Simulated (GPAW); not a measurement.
# BeTe (F-43m) in GPAW: further runs, part 2 of 2

GPAW 26.7.0.

## (4) Relaxation of cell and atoms, BLYP+D4

Contents of run.py:

```python
from ase.calculators.mixing import SumCalculator
from ase.filters import FrechetCellFilter
from ase.io import read, write
from ase.optimize import BFGS
from dftd4.ase import DFTD4
from gpaw import GPAW, PW, setup_paths

setup_paths.insert(0, '.')

atoms = read('POSCAR')

calc = GPAW(mode=PW(800),
            xc='BLYP',
            kpts={'size': (8, 8, 8), 'gamma': True},
            occupations={'name': 'fermi-dirac', 'width': 0.05},
            nbands=11,
            convergence={'density': 1e-05, 'forces': 0.0001},
            eigensolver='davidson',
            maxiter=150,
            txt='gpaw.txt')
atoms.calc = SumCalculator([calc, DFTD4(method='blyp')])
opt = BFGS(FrechetCellFilter(atoms), trajectory='relax.traj', logfile='-')
done = opt.run(fmax=0.05, steps=100)
calc.write('gs.gpw')
write('result.traj', atoms)
print('Converged:', done)
print('Cell:', atoms.cell.cellpar().round(4))
print('Volume:', round(atoms.get_volume(), 4))
print(atoms.get_scaled_positions().round(5))
```

Contents of POSCAR:

```
BeTe
1.0
    0.0000000000      2.7700000000      2.7700000000
    2.7700000000      0.0000000000      2.7700000000
    2.7700000000      2.7700000000      0.0000000000
Te Be
1 1
Direct
    0.7500000000      0.7500000000      0.7500000000
    0.0000000000      0.0000000000      0.0000000000
```

Potentials or basis: PAW data sets generated in the run's folder for this functional, pw.

Started as:

```sh
$ gpaw-setup -f BLYP Be Te
$ OMP_NUM_THREADS=1 python run.py
```

gpaw.txt:

```text
__  _  _
 | _ |_)|_||  |
 |__||  | ||/\| - 26.7.0

Input parameters:
  mode=PW(ecut=800.0),
  convergence={'density': 1e-05, 'forces': 0.0001},
  eigensolver=Davidson(niter=2),
  kpts=MonkhorstPack(size=(8, 8, 8), gamma=True),
  maxiter=150,
  nbands=11,
  occupations=Occupations(name='fermi-dirac', width=0.05),
  xc=XC(name='BLYP')

Diagonalizing LCAO Hamiltonian
Converting LCAO to pw mode

                    Te

       Be

Atoms  # Å, Bohr magnetons
|   | symbol |        x |        y |        z |    initial magnetic moments |
|---|--------|----------|----------|----------|-----------------------------|
| 0 |     Te | 4.155000 | 4.155000 | 4.155000 | ( 0.0000,  0.0000,  0.0000) |
| 1 |     Be | 0.000000 | 0.000000 | 0.000000 | ( 0.0000,  0.0000,  0.0000) |

Unit cell  # Å
| periodic |        x |        y |        z |  lengths |    angles |
|----------|----------|----------|----------|----------|-----------|
|      yes | 0.000000 | 2.770000 | 2.770000 | 3.917372 | 60.000000 |
|      yes | 2.770000 | 0.000000 | 2.770000 | 3.917372 | 60.000000 |
|      yes | 2.770000 | 2.770000 | 0.000000 | 3.917372 | 60.000000 |

Number of symmetries: 24
Symmetry operations  # r_c * U_cc + t_c -> r_c
|    | kind |            matrix            |
|----|------|------------------------------|
|  0 |  E   |  1, 0, 0,  0, 1, 0,  0, 0, 1 |
|  1 |  σ   |  1, 0, 0,  0, 0, 1,  0, 1, 0 |
|  2 |  σ   |  1, 0,-1,  0, 1,-1,  0, 0,-1 |
|  3 |  C3  |  1, 0,-1,  0, 0,-1,  0, 1,-1 |
|  4 |  C3  |  1,-1, 0,  0,-1, 1,  0,-1, 0 |
|  5 |  σ   |  1,-1, 0,  0,-1, 0,  0,-1, 1 |
|  6 |  σ   |  0, 1, 0,  1, 0, 0,  0, 0, 1 |
|  7 |  C3  |  0, 1, 0,  0, 0, 1,  1, 0, 0 |
|  8 |  C2  |  0, 1,-1,  1, 0,-1,  0, 0,-1 |
|  9 |  S4  |  0, 1,-1,  0, 0,-1,  1, 0,-1 |
| 10 |  C3  |  0, 0, 1,  1, 0, 0,  0, 1, 0 |
| 11 |  σ   |  0, 0, 1,  0, 1, 0,  1, 0, 0 |
| 12 |  S4  |  0, 0,-1,  1, 0,-1,  0, 1,-1 |
| 13 |  C3  |  0, 0,-1,  0, 1,-1,  1, 0,-1 |
| 14 |  S4  |  0,-1, 1,  1,-1, 0,  0,-1, 0 |
| 15 |  C2  |  0,-1, 1,  0,-1, 0,  1,-1, 0 |
| 16 |  C3  |  0,-1, 0,  1,-1, 0,  0,-1, 1 |
| 17 |  S4  |  0,-1, 0,  0,-1, 1,  1,-1, 0 |
| 18 |  S4  | -1, 1, 0, -1, 0, 1, -1, 0, 0 |
| 19 |  C3  | -1, 1, 0, -1, 0, 0, -1, 0, 1 |
| 20 |  C3  | -1, 0, 1, -1, 1, 0, -1, 0, 0 |
| 21 |  S4  | -1, 0, 1, -1, 0, 0, -1, 1, 0 |
[... 127 lines left out ...]
convergence criteria:
- Maximum integral of absolute [dens]ity change: 1e-05 electrons / valence electron
- Maximum change in the atomic [forces] across last 2 cycles: 0.0001 eV/Ang OR
Maximum error relative to the maximum force is below inf
- Maximum [total energy] change in last 3 cyles: 0.0005 eV / valence electron
- Maximum integral of absolute [eigenst]ate change: 4e-08 eV^2 / valence electron
maximum number of iterations: 150

SCF iterations
|iter     | |      energy | eigst |  dens |force |
|---------|-|-------------|-------|-------|------|
|iter:   1| |   -6.615840 | -0.05 |       |      |
|iter:   2| |   -6.600411 | -1.82 | -0.89 |      |
|iter:   3| |   -6.464687 | -2.10 | -0.91 |      |
|iter:   4| |   -6.469180 | -3.30 | -1.61 |      |
|iter:   5| |   -6.470245 | -4.25 | -2.02 |      |
|iter:   6| |   -6.470272c| -5.27 | -2.90 |      |
|iter:   7| |   -6.470273c| -6.12 | -3.64 |      |
|iter:   8| |   -6.470273c| -6.94 | -4.21 |      |
|iter:   9| |   -6.470273c| -7.76c| -5.34c|      |
|iter:  10| |   -6.470273c| -8.50c| -5.67c|-15.73c|

Converged in 10 steps
Energy contributions relative to reference atoms: (reference = -185207.554749)
[... 45 lines left out ...]
Forces  # eV/Ang
|        x |        y |        z |
|----------|----------|----------|
| -0.00000 |  0.00000 |  0.00000 |  # Te   0
|  0.00000 | -0.00000 | -0.00000 |  # Be   1

Diagonalizing LCAO Hamiltonian
Converting LCAO to pw mode

                    Te

       Be

Atoms  # Å, Bohr magnetons
|   | symbol |        x |        y |        z |    initial magnetic moments |
|---|--------|----------|----------|----------|-----------------------------|
| 0 |     Te | 4.163082 | 4.163082 | 4.163082 | ( 0.0000,  0.0000,  0.0000) |
| 1 |     Be | 0.000000 | 0.000000 | 0.000000 | ( 0.0000,  0.0000,  0.0000) |

Unit cell  # Å
| periodic |         x |         y |         z |  lengths |    angles |
|----------|-----------|-----------|-----------|----------|-----------|
|      yes | -0.000000 |  2.775388 |  2.775388 | 3.924991 | 60.000000 |
|      yes |  2.775388 | -0.000000 |  2.775388 | 3.924991 | 60.000000 |
|      yes |  2.775388 |  2.775388 | -0.000000 | 3.924991 | 60.000000 |

Number of symmetries: 6
Symmetry operations  # r_c * U_cc + t_c -> r_c
|   | kind |            matrix            |
|---|------|------------------------------|
| 0 |  E   |  1, 0, 0,  0, 1, 0,  0, 0, 1 |
| 1 |  σ   |  1, 0, 0,  0, 0, 1,  0, 1, 0 |
| 2 |  σ   |  0, 1, 0,  1, 0, 0,  0, 0, 1 |
| 3 |  C3  |  0, 1, 0,  0, 0, 1,  1, 0, 0 |
| 4 |  C3  |  0, 0, 1,  1, 0, 0,  0, 1, 0 |
| 5 |  σ   |  0, 0, 1,  0, 1, 0,  1, 0, 0 |

BZ-sampling:
  Number of BZ points: 512
  Number of IBZ points: 65
[... 121 lines left out ...]
convergence criteria:
- Maximum integral of absolute [dens]ity change: 1e-05 electrons / valence electron
- Maximum change in the atomic [forces] across last 2 cycles: 0.0001 eV/Ang OR
Maximum error relative to the maximum force is below inf
- Maximum [total energy] change in last 3 cyles: 0.0005 eV / valence electron
- Maximum integral of absolute [eigenst]ate change: 4e-08 eV^2 / valence electron
maximum number of iterations: 150

SCF iterations
|iter     | |      energy | eigst |  dens |force |
|---------|-|-------------|-------|-------|------|
|iter:   1| |   -6.620838 | -0.05 |       |      |
|iter:   2| |   -6.606261 | -1.82 | -0.89 |      |
|iter:   3| |   -6.475061 | -2.11 | -0.92 |      |
|iter:   4| |   -6.479589 | -3.30 | -1.61 |      |
|iter:   5| |   -6.480649 | -4.25 | -2.02 |      |
|iter:   6| |   -6.480676c| -5.27 | -2.90 |      |
|iter:   7| |   -6.480678c| -6.13 | -3.63 |      |
|iter:   8| |   -6.480678c| -6.95 | -4.20 |      |
|iter:   9| |   -6.480678c| -7.77c| -5.35c|      |
|iter:  10| |   -6.480678c| -8.50c| -5.67c|-6.15c|

Converged in 10 steps
Energy contributions relative to reference atoms: (reference = -185207.554749)
[... 45 lines left out ...]
Forces  # eV/Ang
|        x |        y |        z |
|----------|----------|----------|
| -0.00000 | -0.00000 | -0.00000 |  # Te   0
|  0.00000 |  0.00000 |  0.00000 |  # Be   1

Interpolating wave functions to new cell

                    Te

       Be

Atoms  # Å, Bohr magnetons
|   | symbol |        x |        y |        z |    initial magnetic moments |
|---|--------|----------|----------|----------|-----------------------------|
| 0 |     Te | 4.197739 | 4.197739 | 4.197739 | ( 0.0000,  0.0000,  0.0000) |
| 1 |     Be | 0.000000 | 0.000000 | 0.000000 | ( 0.0000,  0.0000,  0.0000) |

Unit cell  # Å
| periodic |         x |         y |         z |  lengths |    angles |
|----------|-----------|-----------|-----------|----------|-----------|
|      yes | -0.000000 |  2.798493 |  2.798493 | 3.957667 | 60.000002 |
|      yes |  2.798493 | -0.000000 |  2.798493 | 3.957667 | 60.000002 |
|      yes |  2.798493 |  2.798493 | -0.000000 | 3.957667 | 60.000002 |

Number of symmetries: 6
Symmetry operations  # r_c * U_cc + t_c -> r_c
|   | kind |            matrix            |
|---|------|------------------------------|
| 0 |  E   |  1, 0, 0,  0, 1, 0,  0, 0, 1 |
| 1 |  σ   |  1, 0, 0,  0, 0, 1,  0, 1, 0 |
| 2 |  σ   |  0, 1, 0,  1, 0, 0,  0, 0, 1 |
| 3 |  C3  |  0, 1, 0,  0, 0, 1,  1, 0, 0 |
| 4 |  C3  |  0, 0, 1,  1, 0, 0,  0, 1, 0 |
| 5 |  σ   |  0, 0, 1,  0, 1, 0,  1, 0, 0 |

BZ-sampling:
  Number of BZ points: 512
  Number of IBZ points: 65
[... 121 lines left out ...]
convergence criteria:
- Maximum integral of absolute [dens]ity change: 1e-05 electrons / valence electron
- Maximum change in the atomic [forces] across last 2 cycles: 0.0001 eV/Ang OR
Maximum error relative to the maximum force is below inf
- Maximum [total energy] change in last 3 cyles: 0.0005 eV / valence electron
- Maximum integral of absolute [eigenst]ate change: 4e-08 eV^2 / valence electron
maximum number of iterations: 150

SCF iterations
|iter     | |      energy | eigst |  dens |force |
|---------|-|-------------|-------|-------|------|
|iter:   1| |   -6.540052 |       |       |      |
|iter:   2| |   -6.536888 | -4.08 | -1.62 |      |
|iter:   3| |   -6.518822 | -3.15 | -1.65 |      |
|iter:   4| |   -6.518157 | -4.19 | -2.33 |      |
|iter:   5| |   -6.518050c| -4.69 | -2.87 |      |
|iter:   6| |   -6.518052c| -5.83 | -3.45 |      |
|iter:   7| |   -6.518052c| -6.94 | -4.13 |      |
|iter:   8| |   -6.518052c| -7.97c| -4.71 |      |
|iter:   9| |   -6.518052c| -9.11c| -5.55c|      |
|iter:  10| |   -6.518052c| -9.87c| -6.09c|-6.19c|

Converged in 10 steps
Energy contributions relative to reference atoms: (reference = -185207.554749)

Energy contributions:
  Kinetic:          20.680953
  Coulomb:         -18.766970
  Zero:              0.222273
  External:          0.000000
  Xc:               -8.654308
  Entropy:          -0.000000
  Spinorbit:         0.000000
  ----------------------------
  Free energy:      -6.518052
  Extrapolated:     -6.518052
[... 33 lines left out ...]
Forces  # eV/Ang
|        x |        y |        z |
|----------|----------|----------|
|  0.00000 |  0.00000 |  0.00000 |  # Te   0
| -0.00000 | -0.00000 | -0.00000 |  # Be   1

# Writing to gs.gpw (mode='')
```

Results:

- Free energy: -7.7569 eV
- Relaxed volume: 21.92 Å³/atom
- Relaxed cell: a = 3.958 Å, b = 3.958 Å, c = 3.958 Å, α = 60.00°, β = 60.00°, γ = 60.00°
- Space group after relaxing (to 0.05 Å): F-43m (No. 216)
- Energy gained by relaxing: 4.2 meV/atom
- Ionic steps: 3
- Pressure after relaxing: 0.0 GPa
- Band gap on the k mesh: 2.22 eV, indirect (least direct gap 3.74 eV)
- Dispersion energy per atom: -0.619 eV

The path:
| step | energy change (eV) | largest force (eV/Å) | pressure (GPa) | volume (Å³) |
| --- | --- | --- | --- | --- |
| 1 | 0.0000 | 0.0000 | 2.05 | 42.51 |
| 2 | -0.0029 | 0.0000 | 1.65 | 42.76 |
| 3 | -0.0085 | 0.0000 | 0.05 | 43.83 |

Final structure:
```cif
data_structure
_symmetry_space_group_name_H-M 'P 1'
_symmetry_Int_Tables_number 1
_cell_length_a 3.9577
_cell_length_b 3.9577
_cell_length_c 3.9577
_cell_angle_alpha 60.000
_cell_angle_beta 60.000
_cell_angle_gamma 60.000
_cell_volume 43.83
loop_
_atom_site_label
_atom_site_type_symbol
_atom_site_fract_x
_atom_site_fract_y
_atom_site_fract_z
_atom_site_occupancy
Te1 Te 0.75000 0.75000 0.75000 1
Be1 Be 0.00000 0.00000 0.00000 1
```

Caveat: the real-space grid changes only in steps as the cell moves; spin-orbit coupling is left out, which moves the levels of the heavy elements.

## (5) The runs side by side

```tsv
level	fmax	max steps	eigensolver	gap on the mesh (eV)	pressure (GPa)	relaxed volume (Å³/atom)
PBEsol+D3(BJ)	0.05 eV/Å	40	-	1.75	-0.3	-
BLYP+D3(BJ)	0.02 eV/Å	100	davidson	2.16	0.0	21.40
BLYP+D4	0.05 eV/Å	100	davidson	2.22	0.0	21.92
```

Alike in all rows: task relaxation of cell and atoms; potentials or basis PAW data sets generated in the run's folder for this functional, pw; no spin polarisation; cell relaxed; k mesh 8 × 8 × 8; cutoff (eV) 800; smearing fermi-dirac 0.05 eV.

Caveats: the real-space grid changes only in steps as the cell moves; spin-orbit coupling is left out, which moves the levels of the heavy elements; the relaxation stopped at its first step, so nothing moved (some runs).

Absolute energies hang on the potentials; compare differences alone.
